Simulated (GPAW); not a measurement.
Crystal: MoS2.

```xyz
3
Lattice="3.2275 0.0000 0.0000 -1.6137 2.7951 0.0000 0.0000 0.0000 6.3125" Properties=species:S:1:pos:R:3 pbc="T T T"
Mo    0.0000    0.0000    3.1562
S     1.6137    0.9317    4.7008
S     0.0000    1.8634    1.6117
```

Measurements of this composition are mostly on another form, of space group No. 194.

| Quantity | Value |
| --- | --- |
| Program | GPAW 26.7.0 |
| Task | relaxation of cell and atoms |
| Functional | PBE |
| Dispersion | D3(BJ) |
| Potentials or basis | GPAW PAW data sets (gpaw-data 1.2.1) |
| Cutoff | 600 eV |
| Basis | pw |
| k mesh | 7 × 7 × 3 |
| Occupations | fermi-dirac, width 0.05 eV |
| Spin | no spin polarisation |

At the start: pressure -2.2 GPa; volume 18.98 Å³/atom.

Task: How do energy, volume and symmetry change on relaxing?

Result: Over 7 steps the energy falls by 25.0 meV/atom and the volume is 16.87 Å³/atom (-11.1 %); space group P-3m1 (No. 164, to 0.05 Å).

Step by step:
| step | energy change (eV) | largest force (eV/Å) | pressure (GPa) | volume (Å³) |
| --- | --- | --- | --- | --- |
| 1 | 0.0000 | 0.2677 | -2.16 | 56.94 |
| 2 | -0.0055 | 0.2539 | -2.05 | 56.74 |
| 3 | -0.0431 | 0.0500 | -0.25 | 53.77 |
| 4 | -0.0438 | 0.0528 | -0.23 | 53.73 |
| 5 | -0.0722 | 0.1622 | 1.28 | 50.90 |
| 6 | -0.0740 | 0.1232 | 0.81 | 50.77 |
| 7 | -0.0750 | 0.0438 | 0.26 | 50.61 |

Final structure:
```
Mo S
1.0
     3.18219    0.00000    0.00000
    -1.59110    2.75586    0.00000
     0.00000    0.00000    5.77079
Mo S
1 2
Direct
  0.00000 0.00000 0.50000
  0.66667 0.33333 0.77119
  0.33333 0.66667 0.22881
```

Caveat: the real-space grid changes only in steps as the cell moves.

Cost: the PBE+D3(BJ) cell relaxation behind this (3 atoms in its input) took 2 min on one thread of Arm Neoverse V1. The host was shared with other jobs, which can slow a run.
